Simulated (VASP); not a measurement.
# Settings for Mg: energy difference of two geometries

Mg, P6_3/mmc (no. 194), 2 atoms in the cell. RevPBE, energy difference of two geometries; PAW potentials Mg (PBE set). VASP 6.6.1.

Wanted: energy difference within 0.5 meV/atom.

What the run is for: energy difference; Second geometry: volume scaled by 1.06.

The series start from Plane-wave cutoff (eV): 260; Smearing width (eV): 0.1; k-point mesh: 13 × 13 × 7; Precision mode (PREC): Accurate; Electronic threshold (eV): 1e-6; Aspherical gradient terms in the spheres (LASPH): yes; Electronic algorithm: ALGO=Normal. Each series keeps the choices made before it, and each single choice may use up half of a tolerance. Times cover all steps of a run.

## Plane-wave cutoff (eV)

| Plane-wave cutoff (eV) | Energy difference (meV/atom) | Time (s) |
|---|---|---|
| 160 | 5.45 | 6.7 |
| 200 | 5.48 | 7.3 |
| 230 | 5.75 | 7.7 |
| 260 | 5.86 | 12 |
| 300 | 5.93 | 11 |
| 350 | 5.94 | 13 |
| 420 | 5.96 | 15 |
| 520 | 5.98 | 19 |
| 600 (reference) | 6.00 | 21 |

Chosen: 260, the loosest value from which every tighter one stays within half of the tolerance.

## Smearing width (eV)

| Smearing width (eV) | Energy difference (meV/atom) | Time (s) |
|---|---|---|
| 0.4 | 5.43 | 9.2 |
| 0.3 | 5.44 | 11 |
| 0.2 | 5.55 | 11 |
| 0.15 | 5.67 | 11 |
| 0.1 | 5.86 | 12 |
| 0.05 (reference) | 6.15 | 9.5 |

Chosen: 0.05; the next looser run is off by more than half of the tolerance, so convergence isn't shown beyond this value.

These runs use the 13 × 13 × 7 mesh, and narrower widths need denser meshes.

## k-point mesh

| k-point mesh | Energy difference (meV/atom) | Time (s) |
|---|---|---|
| 4 × 4 × 3 | 5.91 | 4.0 |
| 6 × 6 × 3 | 4.75 | 4.6 |
| 7 × 7 × 4 | 4.17 | 5.4 |
| 9 × 9 × 5 | 6.41 | 7.1 |
| 11 × 11 × 6 | 6.24 | 8.3 |
| 13 × 13 × 7 | 6.15 | 9.5 |
| 16 × 16 × 9 | 5.51 | 15 |
| 19 × 19 × 10 (reference) | 5.52 | 19 |

Chosen: 16 × 16 × 9.

## Precision mode (PREC)

| Precision mode (PREC) | Energy difference (meV/atom) | Time (s) |
|---|---|---|
| SingleN | 6.09 | 8.5 |
| Normal | 5.52 | 9.8 |
| Accurate (reference) | 5.51 | 15 |

Chosen: Normal.

## Electronic threshold (eV)

| Electronic threshold (eV) | Energy difference (meV/atom) | Time (s) |
|---|---|---|
| 0.001 | 5.51 | 5.9 |
| 0.0001 | 3.00 | 5.9 |
| 1e-5 | 5.52 | 7.1 |
| 1e-6 | 5.52 | 9.8 |
| 1e-7 | 5.52 | 11 |
| 1e-8 (reference) | 5.52 | 13 |

Chosen: 1e-5.

## Aspherical gradient terms in the spheres (LASPH)

| Aspherical gradient terms in the spheres (LASPH) | Energy difference (meV/atom) | Time (s) |
|---|---|---|
| yes | 5.52 | 7.1 |
| no | 5.52 | 8.4 |

Chosen: yes; no other choice that stays within half of the tolerance saves 30 % of the time.

## Electronic algorithm

| Electronic algorithm | Energy difference (meV/atom) | Time (s) |
|---|---|---|
| ALGO=Normal | 5.52 | 7.1 |
| ALGO=Fast | 5.52 | 9.1 |
| ALGO=VeryFast | 5.52 | 8.8 |
| ALGO=All ISEARCH=1 | 5.52 | 12 |
| ALGO=All ISEARCH=0 | 5.52 | 9.6 |
| ALGO=Damped TIME=0.4 | 5.52 | 10 |
| ALGO=Damped TIME=0.1 | 5.52 | 14 |

Chosen: ALGO=Normal.

## All choices together

| Input | Energy difference (meV/atom) | Time (s) |
|---|---|---|
| the program's defaults (naive) | 4.89 | 2.1 |
| chosen settings | 5.52 | 7.1 |
| reference settings throughout | 5.66 | 62 |

The chosen settings stay within the tolerance of the reference run, but the reference itself isn't shown to be converged in: Smearing width (eV).

## The input

INCAR:
```
GGA = RE ; ISMEAR = 1
SIGMA = 0.05 ; LWAVE = F
LCHARG = F ; ISIF = 2
PREC = Normal ; LASPH = T
LREAL = F ; ALGO = Normal
EDIFF = 1E-5 ; NELM = 120
GGA_COMPAT = F ; ENCUT = 260
```

KPOINTS:
```
Automatic mesh
0
Gamma
  16 16 9
  0 0 0
```

POSCAR.step1:
```
Mg
1.0
    3.2093000000      0.0000000000      0.0000000000
   -1.6046500000      2.7793353284      0.0000000000
    0.0000000000      0.0000000000      5.2103000000
Mg
2
Direct
    0.6666666667      0.3333333333      0.7500000000
    0.3333333333      0.6666666667      0.2500000000
```

POSCAR.step2:
```
Mg
1.0
    3.2722434310      0.0000000000      0.0000000000
   -1.6361217155      2.8338459386      0.0000000000
    0.0000000000      0.0000000000      5.3124886887
Mg
2
Direct
    0.6666666667      0.3333333333      0.7500000000
    0.3333333333      0.6666666667      0.2500000000
```

Commands (each step's output is kept before the next begins):
```
cat potpaw_PBE.64/Mg/POTCAR > POTCAR
cp POSCAR.step1 POSCAR
mpirun -np 1 vasp_std > vasp.out
cp POSCAR.step2 POSCAR
mpirun -np 1 vasp_std > vasp.out
```

The chosen input took VASP 6.6.1 7.1 s on 1 core (Intel Xeon 6975P-C (Granite Rapids)), a shared host.

## An input that fails: one k point for a small cell

It runs to its end, but against the unchanged starting input it is off by 143.69 meV/atom in the energy difference.

k mesh: 13 × 13 × 7 becomes 1 × 1 × 1.

Changes against the starting input:
```
(all steps)
- NELM = 120
+ NELM = 67
```
